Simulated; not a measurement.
# CrN (F-43m): settings compared

The runs below take CrN through projected density of states, with LDA, LDA+U.

Everything below comes from runs of the program. Logs are shortened: lines on timing, memory, paths and dates and some standing lists are left out, and cuts for length are marked.

## Step 1: The structure

Symmetry: F-43m, No. 216, cubic system. The conventional cell has a = 4.400 Å, b = 4.400 Å, c = 4.400 Å, α = 90.00°, β = 90.00°, γ = 90.00°. Around Cr (site symmetry -43m) lie 4 N at 1.91 Å. Around N (site symmetry -43m) lie 4 Cr at 1.91 Å.

The cell comes from a database or a generator and needn't be the stable form of this composition.

## Step 2: Projected density of states, LDA, collinear spin, ferromagnetic start

Contents of input.yaml:

```yaml
crystal:
  lattice:
    - [0.0, 2.19985822, 2.19985822]
    - [2.19985822, 0.0, 2.19985822]
    - [2.19985822, 2.19985822, 0.0]
  atoms:
    - { symbol: Cr, position: [0.75, 0.75, 0.75], spin: 3.0 }
    - { symbol: "N", position: [0.0, 0.0, 0.0] }
hamiltonian:
  xc: lda
  pseudopotentials: { kind: paw }
magnetization:
  spin_polarized: true
kpoints:
  mp_grid: { grid: [10, 10, 10] }
scf:
  occupations: { method: fermi_dirac, width: 0.05 }
  n_extra_bands: 6
output:
  forces: true
  stress: true
  eigenvalues: true
  dos: { projected: true, de: 0.05, nscf_kmesh: { grid: [15, 15, 15] } }
```

Potentials or basis: built-in PAW.

Launch:

```
$ dft run input.yaml --threads 2 --pin off --max-ram 5632MiB --backend cpu --events-out ev --progress --plain --runs-dir out
```

What it wrote:

```text
Warning: RAYON_NUM_THREADS=2 ignored (pool sized by the plan → 2); use --threads N
scf.n_extra_bands = 6 over 10 filled bands (N_el = 19.0): the run solves 16 bands
Engine: dft, aarch64-unknown-linux-gnu
Pseudopotentials: kind: paw
Pseudopotential: Cr, paw, valence charge 14, recommended cutoff 420 eV (normal), Cr.paw
Pseudopotential: N, paw, valence charge 5, recommended cutoff 420 eV (normal), N.paw
Functional definition: SPW92
  exchange = slater_x
  correlation = pw_c
Crystal: 2 atoms, lattice volume = 21.292 Å³
Basis set: ecut = 420 eV, 411 PW (Γ)
Bands: 16, of which v1, the nominal top of the filled ones, is band 10 counted from 1 (9 counted from 0)
Symmetry: 24 space group operations
Space group: F-43m (ITA 216), of the structure as read, at distance tolerance 2.8e-5 Å
Magnetic group: BNS 216.74 (UNI 1576), of the structure as read, at distance tolerance 2.8e-5 Å
k-points: 47 of 1000 (time reversal used)
Non-local potential: Cr, projectors of the file, l = 0: 3, l = 1: 2, l = 2: 3, l = 3: 1
Non-local potential: N, projectors of the file, l = 0: 2, l = 1: 2, l = 2: 1
PAW form: soft (Blöchl's): semilocal exchange-correlation on the pseudo side does not see the compensation charge
PAW frozen core: Cr, regenerated for the run's functional, and the local potential with it (the file was generated under x = pbe(κ = 0.804, μ = 0.2195149727645171), c = pbe(β = 0.06672455060314922))
PAW frozen core: N, regenerated for the run's functional, and the local potential with it (the file was generated under x = pbe(κ = 0.804, μ = 0.2195149727645171), c = pbe(β = 0.06672455060314922))
PAW one-centre angular grid: Cr, 590 points (default); XC on 64 Gauss nodes
PAW one-centre angular grid: N, 110 points (default); XC on 64 Gauss nodes
Initial density: superposition of atomic densities (chi_scale 0.1, normalization cell, long waves kept (reshape's long-wave potential 0.00 eV rms))
Starting moments: Σ|m| = 3 μB on 1 of 2 sites
Initial wavefunctions: pseudopotential atomic-orbital guess
Functional: x = slater, c = lda
SCF iter   1: F=—  HF=-3699.841851 eV  |F-HF|=—  |Δ(HF+E_count)|=         —  Δρ=1.36e-1 (↑1.36e-1 ↓5.76e-2)  dr2=5.16e0  dr2_m=1.00e0  M=1.618 μB ∫|m|=1.680 μB  β_m=0.30  ethr=3.10e-3  ⟨swp⟩=3.8  Hψ=6404  notcnv=0
Mixer restart at iter 1: flushing history
preconditioner: auto → none  [metal: Δε(μ)=0.007 eV  Ē_g=12.730 eV  σ=0.050 eV  W_gap=0.03  n_scr=8 (ndim 8)  ℏωp=26.7 eV  f_vac=0.000  D(μ)=2.31/eV (n_scr^D=26)  sad-step TF]
SCF iter   2: F=—  HF=-3698.395005 eV  |F-HF|=—  |Δ(HF+E_count)|=    1.45e0  Δρ=6.04e-2 (↑6.04e-2 ↓3.28e-2)  dr2=1.06e0  dr2_m=2.39e-1  M=1.785 μB ∫|m|=1.883 μB  β_m=0.41  ethr=3.10e-3  ⟨swp⟩=3.0  Hψ=3547  notcnv=0  defer=119
SCF iter   3: F=—  HF=-3697.890252 eV  |F-HF|=—  |Δ(HF+E_count)|=   5.05e-1  Δρ=1.66e-2 (↑1.66e-2 ↓1.59e-2)  dr2=4.07e-2  dr2_m=2.47e-2  M=1.792 μB ∫|m|=1.939 μB  β_m=0.62  ethr=3.10e-3  ⟨swp⟩=2.1  Hψ=2621  notcnv=0  defer=117
SCF iter   4: F=—  HF=-3697.920971 eV  |F-HF|=—  |Δ(HF+E_count)|=         —  Δρ=7.02e-3 (↑7.02e-3 ↓5.20e-3)  dr2=9.60e-3  dr2_m=5.23e-3  M=1.695 μB ∫|m|=1.871 μB  β_m=0.62  ethr=2.14e-4  ⟨swp⟩=2.3  Hψ=3144  notcnv=0  defer=117
Mixer restart at iter 4: flushing history
SCF iter   5: F=—  HF=-3697.924671 eV  |F-HF|=—  |Δ(HF+E_count)|=   3.70e-3  Δρ=4.51e-3 (↑4.51e-3 ↓3.52e-3)  dr2=1.12e-2  dr2_m=2.79e-4  M=1.706 μB ∫|m|=1.891 μB  β_m=0.52  ethr=5.05e-5  ⟨swp⟩=2.2  Hψ=2992  notcnv=0  defer=117
SCF iter   6: F=—  HF=-3697.924831 eV  |F-HF|=—  |Δ(HF+E_count)|=   1.61e-4  Δρ=2.73e-3 (↑2.73e-3 ↓2.12e-3)  dr2=1.37e-4  dr2_m=1.11e-3  M=1.683 μB ∫|m|=1.864 μB  β_m=0.68  ethr=5.05e-5  ⟨swp⟩=2.9  Hψ=3118  notcnv=0  defer=115
SCF iter   7: F=—  HF=-3697.925488 eV  |F-HF|=—  |Δ(HF+E_count)|=   6.57e-4  Δρ=7.76e-4 (↑5.60e-4 ↓7.76e-4)  dr2=2.45e-4  dr2_m=2.12e-5  M=1.676 μB ∫|m|=1.859 μB  β_m=0.62  ethr=7.19e-7  ⟨swp⟩=2.0  Hψ=2349  notcnv=0  defer=115
SCF iter   8: F=—  HF=-3697.925438 eV  |F-HF|=—  |Δ(HF+E_count)|=   5.01e-5  Δρ=4.25e-4 (↑4.25e-4 ↓1.37e-4)  dr2=1.95e-5  dr2_m=1.39e-5  M=1.670 μB ∫|m|=1.853 μB  β_m=0.75  ethr=7.19e-7  ⟨swp⟩=2.0  Hψ=2050  notcnv=0  defer=115
SCF iter   9: F=—  HF=-3697.925439 eV  |F-HF|=—  |Δ(HF+E_count)|=   1.32e-6  Δρ=9.04e-5 (↑9.04e-5 ↓3.31e-5)  dr2=6.42e-7  dr2_m=7.18e-7  M=1.670 μB ∫|m|=1.853 μB  β_m=0.85  ethr=1.02e-7  ⟨swp⟩=2.5  Hψ=2036  notcnv=0  defer=115
SCF iter  10: F=—  HF=-3697.925439 eV  |F-HF|=—  |Δ(HF+E_count)|=   2.39e-7  Δρ=3.75e-6 (↑3.75e-6 ↓2.40e-6)  dr2=5.92e-9  dr2_m=5.19e-10  M=1.670 μB ∫|m|=1.853 μB  β_m=0.90  ethr=3.38e-9  ⟨swp⟩=2.5  Hψ=2150  notcnv=0  defer=115
SCF iter  11: F=-3697.925439 eV  HF=-3697.925439 eV  |F-HF|=2.46e-11  |Δ(HF+E_count)|=   1.60e-9  Δρ=3.33e-7 (↑3.33e-7 ↓1.59e-7)  dr2=2.97e-11  dr2_m=7.51e-12  M=1.670 μB ∫|m|=1.853 μB  ethr=3.12e-11  ⟨swp⟩=5.6  Hψ=5725  notcnv=0
SCF 1 converged in 11 iterations: F = -3697.925439 eV  dr2 = 2.97e-11
NSCF: frozen V_eff on 120 k-points
SCF converged after 11 iterations
Magnetization: 1.6703 μB (10.3352 up, 8.6648 down)
Absolute magnetization: 1.8530 μB (∫|ρ↑−ρ↓|, with the PAW one-centre terms)
Spin contamination: 0.0249 ħ² per cell (⟨S²⟩ above its minimum at these occupations)
Per-site moments (μB) at R_I (Å): [(1.4090621588049326, 0.7858674050881566), (-0.08115307040758754, 0.7858674050881566)]
Free energy (F): -3697.925439 eV
Harris-Foulkes:  -3697.925439 eV  (|F-HF|=2.46e-11)
Internal energy: -3697.910923 eV  (E = F + TS)
E sigma→0 (E₀):  -3697.918181 eV
Entropy (-TS):   -0.014515 eV (-7.258 meV/atom)
Fermi energy:    13.348780 eV
--- Per-component energies (eV) ---
  E_band       = -212.475995
  E_kinetic    = 470.742522
  E_local      = -1703.111141  (includes V_loc(G=0)·N_el)
  E_nonlocal   = 131.437066
  E_hartree    = 700.277874
  E_xc         = -196.649252
  E_vxc        = -251.937136  (∫ρ·V_xc dr)
  E_paw        = -1259.211151  (= ΣΔE_a)
  E_vpaw       = -260.163604  (= ΣTr[D̂ρ^β])
  E_aug_tail   = 0.000432  (compensation charges beyond the density's cutoff)
  E_ewald      = -1841.842444
  E_core_change = 0.445169  (= ΣΔE_core)
  E_smearing   = -0.014515  (= −TS)
  E_closure    = 0.000000  (closes the sum)
  Σ components = -3697.925439   (vs F -3697.925439, Δ=0.00e0)
--- Forces (eV/Å), atoms counted from 1 ---
  atom   1  Cr     0.00000000    -0.00000000     0.00000000
  atom   2  N     -0.00000000     0.00000000    -0.00000000
  max |Σ_I F_I| component: 1.67e-16 eV/Å
--- Stress (GPa, compression-positive) ---
      -17.950155       0.000000      -0.000000
        0.000000     -17.950155      -0.000000
        0.000000      -0.000000     -17.950155
  P = ⅓ Tr σ = -17.9502 GPa (-179.502 kbar)
--- Band table (eV; the first three rows and the last of 94) ---
  k-point 0 ↑: bands = ["-58.9139", "-30.5473", "-30.5473", "-30.5473", "-2.9818", "7.6832", "7.6832", "7.6832", "12.1914", "12.1914", "16.0098", "17.4306", "17.4306", "17.4306", "28.3746", "28.3746"]
  k-point 1 ↑: bands = ["-58.9122", "-30.5629", "-30.5496", "-30.5496", "-2.8593", "7.5162", "7.7464", "7.7464", "12.1559", "12.1559", "16.2981", "17.2503", "17.3437", "17.3437", "27.2274", "28.5434"]
  k-point 2 ↑: bands = ["-58.9076", "-30.6036", "-30.5555", "-30.5555", "-2.5323", "7.1748", "7.9004", "7.9004", "12.1179", "12.1179", "15.8541", "17.0669", "17.0669", "17.9308", "25.2800", "28.7704"]
  k-point 46 ↓: bands = ["-57.1562", "-29.0066", "-28.9582", "-28.9279", "-1.2164", "7.2706", "8.7673", "9.5621", "11.9190", "13.6427", "14.8466", "15.3953", "16.5048", "22.7983", "25.1338", "27.5015"]
```

Wall time 5.5 s (2 threads of Arm Neoverse V2, shared host); peak memory 0.29 GiB.

What came out:

```yaml
Free_energy: -3697.9254 eV
Pressure: -18.0 GPa
Band_gap_on_the_k_mesh: none (metal or under the smearing width)
Net_moment: 1.67 μB per cell
Absolute_moment: 1.85 μB per cell
Site_moments: Cr +1.41; N -0.08 μB
Density_of_states_at_the_Fermi_level: 1.67 states/eV per cell
```

States per cell in windows of 1 eV (zero at the Fermi level; states under -8 eV left out):
```tsv
from (eV)	up	down	Cr 3d up	Cr 3d down	N 2p down	N 2p up	Cr 4s up	Cr 4s down
-8.0	0.02	0.00	0.01	0.00	0.00	0.01	0.00	0.00
-7.0	0.96	0.66	0.31	0.17	0.43	0.58	0.05	0.04
-6.0	1.00	0.44	0.42	0.13	0.29	0.55	0.01	0.01
-5.0	1.00	1.70	0.30	0.51	1.14	0.66	0.01	0.02
-4.0	0.03	0.20	0.00	0.03	0.17	0.02	0.00	0.00
-3.0	0.18	0.00	0.16	0.00	0.00	0.01	0.00	0.00
-2.0	0.87	0.18	0.81	0.16	0.01	0.03	0.01	0.00
-1.0	1.26	0.46	1.14	0.40	0.03	0.08	0.01	0.01
0.0	0.53	1.21	0.36	1.15	0.04	0.12	0.01	0.01
1.0	0.86	0.92	0.56	0.76	0.10	0.22	0.00	0.01
2.0	0.92	0.81	0.51	0.58	0.15	0.34	0.01	0.01
3.0	0.37	1.08	0.18	0.67	0.31	0.16	0.01	0.02
4.0	0.07	0.39	0.01	0.22	0.14	0.02	0.02	0.01
5.0	0.08	0.08	0.00	0.01	0.01	0.01	0.04	0.03
6.0	0.13	0.11	0.00	0.01	0.01	0.01	0.08	0.06
7.0	0.27	0.19	0.01	0.01	0.01	0.02	0.14	0.11
```

Caveat: the pressure holds a Pulay correction of +0.7 GPa for the finite cutoff; a cell with one magnetic atom can't hold antiferromagnetic order, which such compounds often take; the PAW data sets come from PBE, with cores solved anew for the run's functional, which leaves a small shift of forces and pressure; the density of states is complete only up to the lowest level of the last band computed. With open d or f shells a metallic result of LDA can be an artefact of self-interaction; +U or a hybrid may open a gap.

## Step 3: Projected density of states, LDA+U, collinear spin, ferromagnetic start

Changes to input.yaml since step 2:

```diff
@@ -11,2 +11,3 @@
   pseudopotentials: { kind: paw }
+  hubbard: { sites: [{ species: Cr, l: d, u_eff: 1.0 }] }
 magnetization:
```

Potentials or basis: built-in PAW.

Launch:

```
$ dft run input.yaml --threads 2 --pin off --max-ram 5632MiB --backend cpu --events-out ev --progress --plain --runs-dir out
```

It took 6.5 s on 2 threads of Arm Neoverse V2, shared host; peak memory 0.31 GiB.

The run converged. Its results:

| Item | Value |
| --- | --- |
| Free energy | -3696.9611 eV |
| Pressure | -12.7 GPa |
| Band gap on the k mesh | none (metal or under the smearing width) |
| Net moment | 2.05 μB per cell |
| Absolute moment | 2.29 μB per cell |
| Site moments | Cr +1.71; N -0.11 μB |
| Density of states at the Fermi level | 0.94 states/eV per cell |

Levels at points of the mesh, in eV from the Fermi level:
Spin up:
```
             k point  band 7  band 8  band 9  band 10  band 11  band 12  band 13  band 14
  (0.00, 0.00, 0.00)   -5.69   -5.69   -1.68    -1.68     2.65     4.04     4.04     4.04
 (0.00, 0.00, -0.50)   -5.25   -5.25   -1.22    -1.22    -0.32     2.44     2.44     7.46
(0.00, -0.50, -0.50)   -3.97   -3.97   -2.25    -1.03     0.13     0.54     0.54     7.62
```
Spin down:
| k point | band 4 | band 5 | band 6 | band 7 | band 8 | band 9 | band 10 | band 11 | band 12 | band 13 |
| --- | --- | --- | --- | --- | --- | --- | --- | --- | --- | --- |
| (0.00, 0.00, 0.00) | -41.97 | -16.22 | -5.06 | -5.06 | -5.06 | 1.19 | 1.19 | 2.90 | 5.11 | 5.11 |
| (0.00, 0.00, -0.50) | -41.99 | -14.87 | -6.22 | -4.52 | -4.52 | 1.17 | 1.46 | 1.46 | 3.62 | 3.62 |
| (0.00, -0.50, -0.50) | -42.03 | -14.47 | -6.58 | -3.68 | -3.68 | -1.02 | 1.97 | 2.11 | 2.11 | 2.20 |

States per cell in windows of 0.5 eV (zero at the Fermi level; states under -8 eV left out):
| from (eV) | up | down | Cr 3d up | Cr 3d down | N 2p down | N 2p up | Cr 4s up | Cr 4s down |
| --- | --- | --- | --- | --- | --- | --- | --- | --- |
| -8.0 | 0.00 | 0.00 | 0.00 | 0.00 | 0.00 | 0.00 | 0.00 | 0.00 |
| -7.5 | 0.11 | 0.00 | 0.05 | 0.00 | 0.00 | 0.06 | 0.00 | 0.00 |
| -7.0 | 0.54 | 0.04 | 0.19 | 0.01 | 0.02 | 0.30 | 0.03 | 0.00 |
| -6.5 | 0.35 | 0.60 | 0.11 | 0.14 | 0.40 | 0.21 | 0.02 | 0.04 |
| -6.0 | 0.20 | 0.35 | 0.09 | 0.09 | 0.24 | 0.10 | 0.00 | 0.01 |
| -5.5 | 1.03 | 0.08 | 0.44 | 0.03 | 0.05 | 0.57 | 0.02 | 0.00 |
| -5.0 | 0.49 | 1.08 | 0.16 | 0.34 | 0.72 | 0.31 | 0.01 | 0.01 |
| -4.5 | 0.29 | 0.65 | 0.06 | 0.16 | 0.48 | 0.21 | 0.00 | 0.00 |
| -4.0 | 0.00 | 0.20 | 0.00 | 0.03 | 0.16 | 0.00 | 0.00 | 0.00 |
| -3.5 | 0.00 | 0.00 | 0.00 | 0.00 | 0.00 | 0.00 | 0.00 | 0.00 |
| -3.0 | 0.02 | 0.00 | 0.02 | 0.00 | 0.00 | 0.00 | 0.00 | 0.00 |
| -2.5 | 0.54 | 0.00 | 0.49 | 0.00 | 0.00 | 0.02 | 0.01 | 0.00 |
| -2.0 | 0.56 | 0.00 | 0.54 | 0.00 | 0.00 | 0.02 | 0.00 | 0.00 |
| -1.5 | 0.88 | 0.10 | 0.83 | 0.09 | 0.00 | 0.04 | 0.00 | 0.00 |
| -1.0 | 0.10 | 0.20 | 0.08 | 0.18 | 0.01 | 0.02 | 0.00 | 0.00 |
| -0.5 | 0.45 | 0.20 | 0.31 | 0.17 | 0.02 | 0.10 | 0.01 | 0.00 |
| 0.0 | 0.14 | 0.24 | 0.08 | 0.22 | 0.02 | 0.04 | 0.00 | 0.00 |
| 0.5 | 0.37 | 0.52 | 0.25 | 0.48 | 0.02 | 0.07 | 0.00 | 0.00 |
| 1.0 | 0.39 | 0.74 | 0.25 | 0.69 | 0.03 | 0.11 | 0.00 | 0.01 |
| 1.5 | 0.51 | 0.71 | 0.29 | 0.61 | 0.06 | 0.17 | 0.00 | 0.01 |
| 2.0 | 0.47 | 0.22 | 0.25 | 0.17 | 0.04 | 0.18 | 0.00 | 0.00 |
| 2.5 | 0.32 | 0.46 | 0.15 | 0.34 | 0.07 | 0.12 | 0.01 | 0.00 |
| 3.0 | 0.18 | 0.56 | 0.09 | 0.37 | 0.14 | 0.08 | 0.00 | 0.01 |
| 3.5 | 0.09 | 0.58 | 0.04 | 0.37 | 0.16 | 0.05 | 0.00 | 0.01 |
| 4.0 | 0.03 | 0.28 | 0.00 | 0.18 | 0.09 | 0.01 | 0.01 | 0.00 |
| 4.5 | 0.03 | 0.22 | 0.00 | 0.12 | 0.08 | 0.01 | 0.01 | 0.01 |
| 5.0 | 0.04 | 0.05 | 0.00 | 0.01 | 0.01 | 0.01 | 0.02 | 0.01 |
| 5.5 | 0.05 | 0.04 | 0.00 | 0.00 | 0.01 | 0.01 | 0.03 | 0.02 |
| 6.0 | 0.06 | 0.05 | 0.00 | 0.00 | 0.01 | 0.01 | 0.04 | 0.03 |
| 6.5 | 0.08 | 0.06 | 0.00 | 0.00 | 0.01 | 0.01 | 0.05 | 0.04 |
| 7.0 | 0.12 | 0.08 | 0.00 | 0.00 | 0.01 | 0.01 | 0.07 | 0.05 |
| 7.5 | 0.18 | 0.11 | 0.01 | 0.01 | 0.01 | 0.01 | 0.08 | 0.06 |

Eigenvalues of the final occupation matrices:
```csv
site,spin,trace,eigenvalues
site 1,1,3.48,0.56 0.56 0.56 0.89 0.89
site 1,2,1.33,0.14 0.14 0.35 0.35 0.35
```

Caveat: the magnetic or orbital state may not be the lowest; the pressure holds a Pulay correction of +0.7 GPa for the finite cutoff; a cell with one magnetic atom can't hold antiferromagnetic order, which such compounds often take; the PAW data sets come from PBE, with cores solved anew for the run's functional, which leaves a small shift of forces and pressure; the density of states is complete only up to the lowest level of the last band computed. The state reached can hang on the start; a lower one may exist.

## Step 4: Projected density of states, LDA+U, collinear spin, ferromagnetic start

Changes to input.yaml since step 3:

```diff
@@ -11,3 +11,3 @@
   pseudopotentials: { kind: paw }
-  hubbard: { sites: [{ species: Cr, l: d, u_eff: 1.0 }] }
+  hubbard: { sites: [{ species: Cr, l: d, u_eff: 2.0 }] }
 magnetization:
@@ -24 +24,5 @@
   dos: { projected: true, de: 0.05, nscf_kmesh: { grid: [15, 15, 15] } }
+  write_density: true
+  write_potential: true
+  elf: true
+  volumetric_format: npy
```

Launch:

```
$ dft run input.yaml --threads 2 --pin off --max-ram 5632MiB --backend cpu --events-out ev --progress --plain --runs-dir out
```

Run time: 6.9 s. Hardware: 2 threads of Arm Neoverse V2, shared host; peak memory 0.31 GiB.

It converged, with:

* Free energy: -3696.0628 eV
* Pressure: -9.0 GPa
* Band gap on the k mesh: none (metal or under the smearing width)
* Net moment: 2.23 μB per cell
* Absolute moment: 2.55 μB per cell
* Site moments: Cr +1.87; N -0.14 μB
* Density of states at the Fermi level: 0.64 states/eV per cell

Levels at points of the mesh, in eV from the Fermi level:
Spin up:
| k point | band 8 | band 9 | band 10 | band 11 | band 12 | band 13 | band 14 | band 15 |
| --- | --- | --- | --- | --- | --- | --- | --- | --- |
| (0.00, 0.00, 0.00) | -5.83 | -2.28 | -2.28 | 2.54 | 3.91 | 3.91 | 3.91 | 14.85 |
| (0.00, 0.00, -0.50) | -5.46 | -1.73 | -1.73 | -0.53 | 2.28 | 2.28 | 7.34 | 9.25 |
| (0.00, -0.50, -0.50) | -4.05 | -2.49 | -1.63 | -0.22 | 0.33 | 0.33 | 7.48 | 11.18 |
Spin down:
| k point | band 5 | band 6 | band 7 | band 8 | band 9 | band 10 | band 11 | band 12 |
| --- | --- | --- | --- | --- | --- | --- | --- | --- |
| (0.00, 0.00, 0.00) | -16.28 | -5.01 | -5.01 | -5.01 | 1.61 | 1.61 | 2.84 | 5.21 |
| (0.00, 0.00, -0.50) | -14.91 | -6.27 | -4.47 | -4.47 | 1.32 | 1.85 | 1.85 | 3.75 |
| (0.00, -0.50, -0.50) | -14.51 | -6.52 | -3.71 | -3.71 | -0.88 | 2.28 | 2.28 | 2.40 |

States per cell in windows of 1 eV (zero at the Fermi level; states under -8 eV left out):
```
from (eV)    up  down  Cr 3d up  Cr 3d down  N 2p down  N 2p up  Cr 4s up  Cr 4s down
     -8.0  0.18  0.00      0.08        0.00       0.00     0.09      0.01        0.00
     -7.0  0.82  0.41      0.30        0.09       0.28     0.46      0.04        0.03
     -6.0  1.28  0.59      0.58        0.14       0.41     0.67      0.02        0.03
     -5.0  0.73  1.68      0.22        0.48       1.17     0.48      0.01        0.02
     -4.0  0.00  0.32      0.00        0.05       0.26     0.00      0.00        0.00
     -3.0  1.01  0.00      0.94        0.00       0.00     0.04      0.01        0.00
     -2.0  0.99  0.00      0.92        0.00       0.00     0.06      0.01        0.00
     -1.0  0.59  0.38      0.38        0.33       0.02     0.15      0.02        0.01
      0.0  0.54  0.42      0.36        0.37       0.03     0.12      0.00        0.01
      1.0  0.90  1.29      0.52        1.20       0.05     0.30      0.00        0.01
      2.0  0.73  1.00      0.36        0.83       0.10     0.30      0.01        0.01
      3.0  0.25  1.20      0.11        0.81       0.27     0.12      0.00        0.03
      4.0  0.06  0.66      0.01        0.42       0.20     0.01      0.02        0.01
      5.0  0.09  0.16      0.00        0.07       0.05     0.01      0.05        0.03
      6.0  0.14  0.11      0.00        0.01       0.01     0.02      0.08        0.06
      7.0  0.31  0.18      0.01        0.01       0.01     0.02      0.15        0.11
```

Eigenvalues of the final occupation matrices:
```csv
site,spin,trace,eigenvalues
site 1,1,3.58,0.58 0.58 0.58 0.92 0.92
site 1,2,1.20,0.12 0.12 0.32 0.32 0.32
```

Caveat: the magnetic or orbital state may not be the lowest; the pressure holds a Pulay correction of +0.7 GPa for the finite cutoff; a cell with one magnetic atom can't hold antiferromagnetic order, which such compounds often take; the PAW data sets come from PBE, with cores solved anew for the run's functional, which leaves a small shift of forces and pressure; the density of states is complete only up to the lowest level of the last band computed.

[end of part 1 of 2]
